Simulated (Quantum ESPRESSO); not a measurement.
Nb2InSe4, 7 atoms in the cell. The cell holds a slab with vacuum, 7 atoms: a = 3.460 Å, b = 3.460 Å, c = 27.640 Å, α = 90.00°, β = 90.00°, γ = 120.00°. 

```yaml
Program: Quantum ESPRESSO 7.5
Task: relaxation of the atoms
Functional: PBE
Dispersion: D3(BJ)
Potentials_or_basis: GBRV 1.5 PBE
Cutoff: 680 eV
Density_cutoff: 3401 eV
k_mesh: 7 × 7 × 1
Occupations: gaussian, width 0.136 eV
Spin: no spin polarisation
Boundary_across_the_vacuum: esm
Real-space_augmentation_tqr: yes
Fixed_atoms: 1 × 2 × 3
Most_ionic_steps: 30
Forc_conv_thr: 0.001 Ry/bohr
Etot_conv_thr: 0.0001 Ry
Upscale: 10
Ion_dynamics: bfgs
Assume_isolated: esm
Esm_bc: bc1
Mixing_mode: local-TF
Mixing_beta: 0.3
Most_SCF_iterations: 150
SCF_threshold: 1.4e-07 Ry
```

Potentials or basis: GBRV 1.5 PBE.

The run is started by

```sh
$ OMP_NUM_THREADS=1 mpirun -n 2 pw.x -nk 2 -in pw.in > pw.out
```

Hardware: 2 MPI ranks on Arm Neoverse N1, with other jobs on the host.

Q: Estimate the wall time of this run.

A: Wall time 19 min on 2 MPI ranks on Arm Neoverse N1, on a shared host, peak memory 0.6 GiB a rank. Counts: scf iterations 134, k pools 2, bands 42, ion steps 8, k points 8, g dense 129455.
